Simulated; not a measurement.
Calculated 17O NMR of the central transition for AlH3O3

Cell: a computed structure from the Materials Project (it need not be an observed phase), taken as it stands.

Space group P-1 (No. 2); a = 5.0658, b = 5.0703, c = 5.2573 Å, α = 106.88°, β = 96.29°, γ = 118.07°.

```
site  Wyckoff  site symmetry       x       y       z
  Al       2i              1  0.1689  0.3294  0.0037
  H3       2i              1  0.0638  0.6335  0.4105
  H5       2i              1  0.5426  0.9121  0.2094
  H6       2i              1  0.2849  0.1710  0.4090
  O9       2i              1  0.0530  0.5185  0.7808
 O10       2i              1  0.1997  0.0881  0.2056
 O11       2i              1  0.5659  0.7331  0.2175
```

One atom of each set is listed.

The numbers come from a DFT calculation (PBE, plane waves and PAW, scalar-relativistic, 420 eV cutoff, Γ-centred 5×5×4 k-points, Fermi–Dirac smearing 0.02 eV).

17O has I = 5/2 and Q = -25.58 mb (Pyykkö 2018); at 11.7 T its Larmor frequency is ν₀ = 67.6 MHz. Only the quadrupole interaction is simulated: positions count from each site's isotropic chemical shift, and shift anisotropy, dipolar and J coupling are left out.

(1) Give C_Q, η, the quadrupolar product P_Q = |C_Q|(1 + η²/3)^½, the second-order isotropic shift and the breadth of the pattern (static powder) for each O site.

## Answers

(1) 

| site | first shell | C_Q (MHz) | η | P_Q (MHz) | δ_QIS (ppm) | breadth (kHz) |
| --- | --- | --- | --- | --- | --- | --- |
| O9 | 1 H at 0.97 Å, 2 Al at 1.92–1.93 Å | -7.62 | 0.44 | 7.85 | -81.1 | 37.3 |
| O10 | 1 H at 0.99 Å, 2 Al at 1.88–1.91 Å | -6.75 | 0.60 | 7.14 | -66.9 | 32.4 |
| O11 | 1 H at 0.98 Å, 2 Al at 1.95 Å; also 1 H at 1.85 Å | -6.91 | 0.27 | 7.00 | -64.4 | 27.5 |

δ_QIS = −(ν_Q²/30ν₀²)[I(I+1) − 3/4](1 + η²/3) × 10⁶ ppm with ν_Q = 3|C_Q|/[2I(2I−1)]; it falls as 1/B₀² in ppm, and the breadth as 1/B₀ in kHz.

At O9, O10 and O11 V_zz points along its shortest bond, to H (within 6°) in each case.

Hardware: 1 thread of Intel Xeon Platinum 8488C (Sapphire Rapids) (x86_64; 64 cores open to the job, memory cap 2.5 GiB, no GPU), a shared host with a load of 0.6 a core. Wall time 14 s, CPU time 14 s, peak memory 0.55 GiB.
